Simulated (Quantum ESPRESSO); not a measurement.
# SiC (Moissanite 3C) (F-43m) in Quantum ESPRESSO: notebook

The runs below take SiC (Moissanite 3C) through phonons, with PBE+D2, PBE+D3(BJ), rPW86PBE+rVV10.

All numbers are computed with Quantum ESPRESSO 7.5; they aren't measurements. Logs are shortened: lines on timing, memory, paths and dates and some standing lists are left out, and cuts for length are marked.

**The experiment to reproduce.**

“Infrared properties of SiC particles”, 1999, arxiv:astro-ph/9903031 quotes, for a bulk crystal of SiC: high-frequency dielectric constant 6.49.

The runs below are set against these values where they give the same quantity.

## (1) The structure

Symmetry: F-43m, No. 216, cubic system. The conventional cell has a = 4.358 Å, b = 4.358 Å, c = 4.358 Å, α = 90.00°, β = 90.00°, γ = 90.00°. Around Si (site symmetry -43m) lie 4 C at 1.89 Å. C (site symmetry -43m) has 4 Si at 1.89 Å as nearest neighbours.

## (2) Phonons, PBE+D2

pw.in

```
&CONTROL
  calculation = 'scf'
  prefix = 'pwscf'
  outdir = './tmp'
  pseudo_dir = './pseudo'
  tprnfor = .true.
  tstress = .true.
  disk_io = 'low'
/
&SYSTEM
  ibrav = 0
  nat = 2
  ntyp = 2
  ecutwfc = 82
  nbnd = 9
  occupations = 'smearing'
  smearing = 'fd'
  degauss = 0.00367493
  vdw_corr = 'grimme-d2'
/
&ELECTRONS
  conv_thr = 4d-10
  electron_maxstep = 120
  mixing_beta = 0.5
/
ATOMIC_SPECIES
Si    28.0850 Si.upf
C     12.0110 C.upf
CELL_PARAMETERS angstrom
   0.0000000000    2.1790000000    2.1790000000
   2.1790000000    0.0000000000    2.1790000000
   2.1790000000    2.1790000000    0.0000000000
ATOMIC_POSITIONS crystal
Si     0.0000000000    0.0000000000    0.0000000000
C      0.7500000000    0.7500000000    0.7500000000
K_POINTS automatic
6 6 6 1 1 1
```

relax.in

```
&CONTROL
  calculation = 'vc-relax'
  prefix = 'pwscf'
  outdir = './tmp'
  pseudo_dir = './pseudo'
  tprnfor = .true.
  tstress = .true.
  disk_io = 'low'
  nstep = 40
  forc_conv_thr = 0.0001
  etot_conv_thr = 1d-06
/
&SYSTEM
  ibrav = 0
  nat = 2
  ntyp = 2
  ecutwfc = 82
  nbnd = 9
  occupations = 'smearing'
  smearing = 'fd'
  degauss = 0.00367493
  vdw_corr = 'grimme-d2'
/
&ELECTRONS
  conv_thr = 4d-10
  electron_maxstep = 120
  mixing_beta = 0.5
/
&IONS
  ion_dynamics = 'bfgs'
/
&CELL
  cell_dynamics = 'bfgs'
  press = 0
  press_conv_thr = 0.2
/
ATOMIC_SPECIES
Si    28.0850 Si.upf
C     12.0110 C.upf
CELL_PARAMETERS angstrom
   0.0000000000    2.1790000000    2.1790000000
   2.1790000000    0.0000000000    2.1790000000
   2.1790000000    2.1790000000    0.0000000000
ATOMIC_POSITIONS crystal
Si     0.0000000000    0.0000000000    0.0000000000
C      0.7500000000    0.7500000000    0.7500000000
K_POINTS automatic
6 6 6 1 1 1
```

scf2.in

```
&CONTROL
  calculation = 'scf'
  prefix = 'pwscf'
  outdir = './tmp'
  pseudo_dir = './pseudo'
  tprnfor = .true.
  tstress = .true.
  disk_io = 'low'
/
&SYSTEM
  ibrav = 0
  nat = 2
  ntyp = 2
  ecutwfc = 82
  nbnd = 9
  occupations = 'fixed'
  vdw_corr = 'grimme-d2'
/
&ELECTRONS
  conv_thr = 1d-13
  electron_maxstep = 120
  mixing_beta = 0.5
  startingpot = 'file'
  startingwfc = 'file'
/
ATOMIC_SPECIES
Si    28.0850 Si.upf
C     12.0110 C.upf
CELL_PARAMETERS angstrom
   0.0000000000    2.1772506853    2.1772506853
   2.1772506853    0.0000000000    2.1772506853
   2.1772506853    2.1772506853    0.0000000000
ATOMIC_POSITIONS crystal
Si     0.0000000000    0.0000000000    0.0000000000
C      0.7500000000    0.7500000000    0.7500000000
K_POINTS automatic
6 6 6 1 1 1
```

ph.in

```
phonons of SiC
&INPUTPH
  prefix = 'pwscf'
  outdir = './tmp'
  tr2_ph = 1d-16
  fildyn = 'dyn'
  niter_ph = 60
  alpha_mix(1) = 0.7
  epsil = .true.
/
0.0000000000 0.0000000000 0.0000000000
```

dynmat.in

```
&INPUT
  fildyn = 'dyn'
  asr = 'crystal'
  lperm = .true.
  filout = 'dynmat.disp'
  fileig = 'dynmat.eig'
/
```

dynmat_lo.in

```
&INPUT
  fildyn = 'dyn'
  asr = 'crystal'
  filout = 'dynmat_lo.disp'
  fileig = 'dynmat_lo.eig'
  q(1) = 0
  q(2) = 0
  q(3) = 1
/
```

Potentials or basis: PseudoDojo 0.4.1 SR PBE standard.

Run with:

```
OMP_NUM_THREADS=1 pw.x -in pw.in > pw.out
OMP_NUM_THREADS=1 pw.x -in relax.in > relax.out
OMP_NUM_THREADS=1 pw.x -in scf2.in > scf2.out
OMP_NUM_THREADS=1 ph.x -in ph.in > ph.out
OMP_NUM_THREADS=1 dynmat.x -in dynmat.in > dynmat.out
OMP_NUM_THREADS=1 dynmat.x -in dynmat_lo.in > dynmat_lo.out
```

pw.out:

```text
This program is part of the open-source Quantum ESPRESSO suite
     for quantum simulation of materials; please cite
[... 9 lines left out ...]
     --------------------
     sticks:   dense  smooth     PW     G-vecs:    dense   smooth      PW
     Sum         769     769    241                14067    14067    2421

     Using Slab Decomposition

     bravais-lattice index     =            0
     lattice parameter (alat)  =       5.8233  a.u.
     unit-cell volume          =     139.6363 (a.u.)^3
     number of atoms/cell      =            2
     number of atomic types    =            2
     number of electrons       =         8.00
     number of Kohn-Sham states=            9
     kinetic-energy cutoff     =      82.0000  Ry
     charge density cutoff     =     328.0000  Ry
     scf convergence threshold =      4.0E-10
     mixing beta               =       0.5000
     number of iterations used =            8  plain     mixing
     Exchange-correlation= PBE
                           (   1   4   3   4   0   0   0)

     celldm(1)=   5.823326  celldm(2)=   0.000000  celldm(3)=   0.000000
     celldm(4)=   0.000000  celldm(5)=   0.000000  celldm(6)=   0.000000

     crystal axes: (cart. coord. in units of alat)
               a(1) = (   0.000000   0.707107   0.707107 )
               a(2) = (   0.707107   0.000000   0.707107 )
               a(3) = (   0.707107   0.707107   0.000000 )

     reciprocal axes: (cart. coord. in units 2 pi/alat)
               b(1) = ( -0.707107  0.707107  0.707107 )
               b(2) = (  0.707107 -0.707107  0.707107 )
               b(3) = (  0.707107  0.707107 -0.707107 )

     PseudoPot. # 1 for Si read from file:
     Si.upf
     Pseudo is Norm-conserving + core correction, Zval =  4.0
     Generated using ONCVPSP code by D. R. Hamann
     Using radial grid of 1510 points,  6 beta functions with:
                l(1) =   0
                l(2) =   0
                l(3) =   1
                l(4) =   1
                l(5) =   2
                l(6) =   2

     PseudoPot. # 2 for C  read from file:
     C.upf
     Pseudo is Norm-conserving + core correction, Zval =  4.0
     Generated using ONCVPSP code by D. R. Hamann
     Using radial grid of 1248 points,  4 beta functions with:
                l(1) =   0
                l(2) =   0
                l(3) =   1
                l(4) =   1

     atomic species   valence    mass     pseudopotential
     Si                4.00    28.08500     Si( 1.00)
     C                 4.00    12.01100     C ( 1.00)

     24 Sym. Ops. (no inversion) found

   Cartesian axes

     site n.     atom                  positions (alat units)
         1        Si     tau(   1) = (   0.0000000   0.0000000   0.0000000  )
         2        C      tau(   2) = (   1.0606602   1.0606602   1.0606602  )

     -------------------------------------------------
     Parameters for Dispersion (Grimme-D2) Correction:
     -------------------------------------------------
       atom      VdW radius       C_6

        Si         3.243        320.200
        C          2.744         60.710

     number of k points=    28  Fermi-Dirac smearing, width (Ry)=  0.0037
                       cart. coord. in units 2pi/alat
        k(    1) = (   0.0589256   0.0589256   0.0589256), wk =   0.0185185
        k(    2) = (   0.1767767   0.1767767  -0.0589256), wk =   0.0555556
        k(    3) = (   0.2946278   0.2946278  -0.1767767), wk =   0.0555556
        k(    4) = (  -0.2946278  -0.2946278   0.4124790), wk =   0.0555556
        k(    5) = (  -0.1767767  -0.1767767   0.2946278), wk =   0.0555556
        k(    6) = (  -0.0589256  -0.0589256   0.1767767), wk =   0.0555556
[... 20 lines left out ...]
        k(   27) = (   0.2946278   0.2946278   0.2946278), wk =   0.0185185
        k(   28) = (  -0.2946278  -0.2946278   0.8838835), wk =   0.0555556

     Dense  grid:    14067 G-vectors     FFT dimensions: (  36,  36,  36)

     Initial potential from superposition of free atoms

     starting charge       7.9993, renormalised to       8.0000
     Starting wfcs are    8 randomized atomic wfcs +    1 random wfcs

     Self-consistent Calculation

     iteration #  1     ecut=    82.00 Ry     beta= 0.50
     Davidson diagonalization with overlap
     ethr =  1.00E-02,  avg # of iterations =  5.9

     total energy              =     -20.46841012 Ry
     estimated scf accuracy    <       0.43923558 Ry

     iteration #  2     ecut=    82.00 Ry     beta= 0.50
     Davidson diagonalization with overlap
     ethr =  5.49E-03,  avg # of iterations =  1.7

     total energy              =     -20.57257736 Ry
     estimated scf accuracy    <       0.02295496 Ry

     iteration #  3     ecut=    82.00 Ry     beta= 0.50
     Davidson diagonalization with overlap
     ethr =  2.87E-04,  avg # of iterations =  2.5

     total energy              =     -20.57588465 Ry
     estimated scf accuracy    <       0.00318072 Ry

     iteration #  4     ecut=    82.00 Ry     beta= 0.50
     Davidson diagonalization with overlap
     ethr =  3.98E-05,  avg # of iterations =  1.7

     total energy              =     -20.57603123 Ry
     estimated scf accuracy    <       0.00027707 Ry

     iteration #  5     ecut=    82.00 Ry     beta= 0.50
     Davidson diagonalization with overlap
     ethr =  3.46E-06,  avg # of iterations =  4.0

     total energy              =     -20.57610213 Ry
     estimated scf accuracy    <       0.00000913 Ry

     iteration #  6     ecut=    82.00 Ry     beta= 0.50
     Davidson diagonalization with overlap
     ethr =  1.14E-07,  avg # of iterations =  1.8

     total energy              =     -20.57610461 Ry
     estimated scf accuracy    <       0.00000050 Ry

     iteration #  7     ecut=    82.00 Ry     beta= 0.50
     Davidson diagonalization with overlap
     ethr =  6.23E-09,  avg # of iterations =  1.8

     total energy              =     -20.57610465 Ry
     estimated scf accuracy    <       0.00000007 Ry

     iteration #  8     ecut=    82.00 Ry     beta= 0.50
     Davidson diagonalization with overlap
     ethr =  9.32E-10,  avg # of iterations =  2.0

     total energy              =     -20.57610467 Ry
     estimated scf accuracy    <          1.2E-09 Ry

     iteration #  9     ecut=    82.00 Ry     beta= 0.50
     Davidson diagonalization with overlap
     ethr =  1.46E-11,  avg # of iterations =  2.8

     End of self-consistent calculation

          k = 0.0589 0.0589 0.0589 (  1777 PWs)   bands (ev):

    -5.7783   8.7668   9.3993   9.3993  15.9617  16.9570  16.9822  16.9822
    23.2820

          k = 0.1768 0.1768-0.0589 (  1764 PWs)   bands (ev):

    -5.0651   6.4682   8.2637   9.2823  16.1297  17.2102  17.2691  18.3732
    21.3849

          k = 0.2946 0.2946-0.1768 (  1752 PWs)   bands (ev):

    -3.4171   2.8227   7.7754   8.6755  15.4792  16.8332  17.1401  19.7461
    23.1798

          k =-0.2946-0.2946 0.4125 (  1745 PWs)   bands (ev):

    -2.3191   1.1585   7.9004   8.2333  15.1405  16.4126  17.1754  20.0888
    24.7840

          k =-0.1768-0.1768 0.2946 (  1754 PWs)   bands (ev):

    -4.0435   3.9917   8.2763   8.4808  15.3425  16.8999  17.9008  19.0372
    22.3075

          k =-0.0589-0.0589 0.1768 (  1764 PWs)   bands (ev):

    -5.4188   7.6714   8.8156   9.0651  15.8806  16.7186  17.8164  17.9018
    21.2220

          k = 0.2946 0.0589 0.0589 (  1762 PWs)   bands (ev):

    -4.7108   6.4017   8.0043   8.1219  14.6054  16.7333  18.7052  19.1055
    20.9340

          k = 0.4125 0.1768-0.0589 (  1743 PWs)   bands (ev):

    -3.3703   4.1828   6.4668   7.5949  14.1454  16.8595  18.5034  20.1629
    22.5537

          k =-0.1768-0.4125 0.5303 (  1754 PWs)   bands (ev):

    -1.7401   1.7621   5.7371   7.2567  14.3447  17.2339  19.4980  20.3592
    23.0344

          k =-0.0589-0.2946 0.4125 (  1756 PWs)   bands (ev):

    -2.7802   3.2274   5.5751   7.9275  15.1459  17.1214  18.8885  19.6221
    22.4742

          k = 0.0589-0.1768 0.2946 (  1754 PWs)   bands (ev):

    -4.3709   5.2614   7.3706   8.7165  15.5036  17.2138  18.0837  18.5359
    21.4185

          k = 0.5303 0.0589 0.0589 (  1739 PWs)   bands (ev):

    -2.4029   3.4949   6.2394   6.6977  11.9474  14.7409  21.7625  21.9742
    23.4846

          k =-0.0589-0.5303 0.6482 (  1742 PWs)   bands (ev):

    -1.0157   2.2264   4.9107   6.1115  12.5550  15.8195  21.1323  22.8691
    23.2801

          k = 0.0589-0.4125 0.5303 (  1748 PWs)   bands (ev):

    -1.2747   2.2600   4.2829   6.8946  13.8970  18.1636  19.9345  20.9301
    22.3240

          k = 0.1768-0.2946 0.4125 (  1754 PWs)   bands (ev):

    -2.5754   2.0075   6.9718   8.0348  15.1477  16.4777  18.1942  20.0975
    23.4231

          k =-0.6482 0.0589 0.0589 (  1744 PWs)   bands (ev):

    -1.1399   2.0585   5.8234   6.4086  11.3319  14.3183  23.0173  23.0331
    23.9873

          k =-0.5303 0.1768-0.0589 (  1744 PWs)   bands (ev):

    -2.1506   3.1774   5.5697   6.5779  13.0889  16.1762  19.7937  21.8166
    23.3920

          k =-0.4125 0.0589 0.0589 (  1747 PWs)   bands (ev):

    -3.6823   5.0301   7.0580   7.2510  13.1265  15.5994  20.1752  20.5535
    22.2487

          k = 0.1768 0.1768 0.1768 (  1760 PWs)   bands (ev):

    -4.7190   5.1987   8.8874   8.8874  15.4827  17.4070  17.4070  18.8425
    22.6370

          k = 0.2946 0.2946 0.0589 (  1753 PWs)   bands (ev):

    -3.7100   4.1324   6.4411   8.7564  15.8918  17.3162  17.8031  19.0702
    21.4347

          k =-0.2946-0.2946 0.6482 (  1755 PWs)   bands (ev):

    -2.0077   2.5182   4.7733   7.8273  14.1972  18.5028  19.0871  20.3437
    23.1144

          k =-0.1768-0.1768 0.5303 (  1747 PWs)   bands (ev):

    -1.9655   2.4283   5.5365   7.1836  13.2284  17.4730  19.9877  19.9879
    23.4402

          k = 0.4125 0.1768 0.1768 (  1754 PWs)   bands (ev):

    -3.0849   3.0412   7.1767   7.6594  14.2826  17.4124  18.7949  18.9867
    22.9654

          k =-0.1768-0.4125 0.7660 (  1748 PWs)   bands (ev):

    -1.7157   2.6359   4.8856   6.5737  14.5767  17.5202  18.6312  21.3620
    22.7399

          k =-0.0589-0.2946 0.6482 (  1752 PWs)   bands (ev):

    -0.8765   2.4075   4.3590   5.5612  14.2714  17.8805  19.1407  20.9076
    23.2653

          k =-0.7660 0.1768 0.1768 (  1743 PWs)   bands (ev):

    -1.0481   2.2183   4.1835   6.9288  12.6776  17.2990  21.1207  21.4524
    22.9028

          k = 0.2946 0.2946 0.2946 (  1754 PWs)   bands (ev):

    -2.8912   1.7148   8.4936   8.4936  14.9895  16.8484  16.8484  19.5476
    25.3401

          k =-0.2946-0.2946 0.8839 (  1752 PWs)   bands (ev):

    -2.0257   1.4795   6.4049   7.9802  14.6450  17.2305  18.0434  20.6661
    24.1730

     the Fermi energy is    10.3612 ev

!    total energy              =     -20.57610467 Ry
     estimated scf accuracy    <          1.5E-10 Ry
     smearing contrib. (-TS)   =      -0.00000000 Ry
     internal energy E=F+TS    =     -20.57610467 Ry

     The total energy is F=E-TS. E is the sum of the following terms:
     one-electron contribution =       5.61537793 Ry
     hartree contribution      =       2.33367910 Ry
     xc contribution           =      -7.55792393 Ry
     ewald contribution        =     -20.93122177 Ry
     Dispersion Correction     =      -0.03601600 Ry

     convergence has been achieved in   9 iterations

     Forces acting on atoms (cartesian axes, Ry/au):

     atom    1 type  1   force =     0.00000000    0.00000000   -0.00000000
     atom    2 type  2   force =     0.00000000   -0.00000000   -0.00000000

     Total force =     0.000000     Total SCF correction =     0.000000

     Computing stress (Cartesian axis) and pressure

          total   stress  (Ry/bohr**3)                   (kbar)     P=       -5.25
  -0.00003569  -0.00000000  -0.00000000           -5.25       -0.00       -0.00
  -0.00000000  -0.00003569  -0.00000000           -0.00       -5.25       -0.00
  -0.00000000  -0.00000000  -0.00003569           -0.00       -0.00       -5.25

=------------------------------------------------------------------------------=
   JOB DONE.
=------------------------------------------------------------------------------=
```

Run time: 77 s. Hardware: 1 thread of Intel Xeon Platinum 8375C at 2.90GHz (Ice Lake), shared host; peak memory 0.06 GiB.

What came out:

* Free energy: -279.9522 eV
* Relaxed volume: 10.32 Å³/atom
* Relaxed cell: a = 3.079 Å, b = 3.079 Å, c = 3.079 Å, α = 60.00°, β = 60.00°, γ = 60.00°
* Space group after relaxing (to 0.05 Å): F-43m (No. 216)
* Pressure after relaxing: 0.0 GPa
* Electronic dielectric tensor (diagonal): 6.92
* Born charges (mean of the diagonal): Si +2.70; C -2.70 e
* Highest phonon frequency at Γ, LO-TO splitting left out: 793 cm⁻¹
* Static dielectric tensor (diagonal): 10.21

Final structure:
```
Si C
1.0
     0.00000    2.17725    2.17725
     2.17725    0.00000    2.17725
     2.17725    2.17725    0.00000
Si C
1 1
Direct
  0.00000 0.00000 0.00000
  0.75000 0.75000 0.75000
```

Phonon frequencies in cm⁻¹ (negative: imaginary):
```csv
q point,frequencies
"(0.000, 0.000, 0.000)",1 1 1 793 793 793
```

Electronic dielectric tensor:
```
6.92 0.00 0.00
0.00 6.92 0.00
0.00 0.00 6.92
```

Born effective charge tensors (e):
atom 1, Si
```
2.70 0.00 0.00
0.00 2.70 0.00
0.00 0.00 2.70
```
atom 2, C
```
-2.70  0.00  0.00
 0.00 -2.70  0.00
 0.00  0.00 -2.70
```

Optical modes at Γ, degenerate ones joined, polar ones without the macroscopic field:
```csv
cm⁻¹,components,symmetry,active in,"IR intensity, summed ((D/Å)²/amu)"
793,3,T2,IR and Raman,60.08
```

Zone-centre frequencies without and with the macroscopic field along z (cm⁻¹):
```
                optical modes in rising order
       without                    793 793 793
with the field                    793 793 963
```

Static dielectric tensor, electrons and zone-centre modes:
```
10.21  0.00  0.00
 0.00 10.21  0.00
 0.00  0.00 10.21
```

(Part 1 of 3 ends here.)
